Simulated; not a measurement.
**⁸⁷Sr nuclear quadrupole resonance in SrLiGaF₆**

Cell: a computed structure from the Materials Project (it need not be an observed phase).

Space group P-31c (No. 163); a = 5.2319, c = 10.4680 Å, γ = 120.00°.

```csv
site,Wyckoff,site symmetry,x,y,z
Li,2d,3.2,0.3333,0.6667,0.7500
Sr,2b,-3..,0.0000,0.0000,0.5000
Ga,2c,3.2,0.6667,0.3333,0.7500
F,12i,1,0.6411,0.0189,0.6453
```

One atom of each set is listed.

All values are calculated (DFT, PBE, plane waves and PAW, scalar-relativistic, 420 eV cutoff, Γ-centred 5×5×3 k-points, Fermi–Dirac smearing 0.02 eV), not measured.

⁸⁷Sr: I = 9/2, Q = 305.0 mb (year-2017 value). Static lattice, zero field.

**Question.** The simulated lines lie at 0.948, 1.90, 2.84, 3.79 MHz. What are |C_Q|, η and |V_zz| at Sr?

**Answer.** For I = 9/2 and η = 0 the lines are |C_Q|/24 times 1, 2, 3 and 4; η shifts the lowest up most. Here |C_Q| = 22.8 MHz, η = 0.00 and |V_zz| = 3.09 × 10²¹ V/m². The calculation gives V_zz negative; the lines don't show the sign. The site has 6 F at 2.46 Å.

An axis of threefold or higher order runs through Sr, so V_zz lies along it and η is zero.

Without spin–orbit coupling (the program notes it for Sr) the gradients can shift by some per cent, and by up to a factor of two, as the program warns.

The run behind this (18 atoms in its input) took 26 s of wall time on one thread of Intel Xeon Platinum 8259CL (Skylake/Cascade Lake), with a peak memory of 0.69 GiB. Launch command: `dft run input.yaml --threads 1 --pin off --max-ram 2560MiB --backend cpu --events-out ev --progress --plain --runs-dir out`. The host was shared, so the time is rough. The program was a development build.
